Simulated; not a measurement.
## Bi2Pd (Froodite): the effect of target pressure

The system is Bi2Pd (Froodite).

```
Bi Pd
1.0
     6.37000   -2.12500    0.00000
     6.37000    2.12500    0.00000
    -1.23385    0.00000    5.52900
Bi Pd
4 2
Direct
  0.42400 0.42400 0.20400
  0.57600 0.57600 0.79600
  0.84400 0.84400 0.67900
  0.15600 0.15600 0.32100
  0.77400 0.77400 0.18000
  0.22600 0.22600 0.82000
```

Alike in all runs:

| Property | Result |
| --- | --- |
| Program | unnamed code |
| Task | relaxation of cell and atoms |
| Functional | r2SCAN |
| Potentials or basis | built-in PAW |
| Cutoff | 500 eV (not typed: the program's choice for these potentials) |
| k mesh | 7 × 7 × 5 |
| Occupations | fermi-dirac, width 0.05 eV |
| Spin | no spin polarisation |

Each run relaxes the cell or the atoms first.

Task: One run gave: relaxed volume 22.87 Å³/atom. Which target pressure did it use?
A. 10 GPa
B. 5 GPa
C. 0 GPa
D. 2 GPa

Result: A.

```csv
target pressure,relaxed volume (Å³/atom)
0 GPa,25.72
2 GPa,24.92
5 GPa,24.02
10 GPa,22.87
```

Caveats: the plane-wave basis is chosen anew once the cell has moved, so the energies of steps on either side of that aren't comparable; the PAW data sets come from PBE, with cores solved anew for the run's functional, which leaves a small shift of forces and pressure.

Timing: 4 timed runs behind this (r2SCAN cell relaxation; inputs of 6 atoms) took 4.9 to 5.8 min of wall time each, on 2 threads of Intel Xeon Platinum 8375C (Ice Lake). Launch command: `dft run input.yaml --threads 2 --pin off --max-ram 5632MiB --backend cpu --events-out ev --progress --plain --runs-dir out`. The hosts were shared with other jobs. The program was a development build.
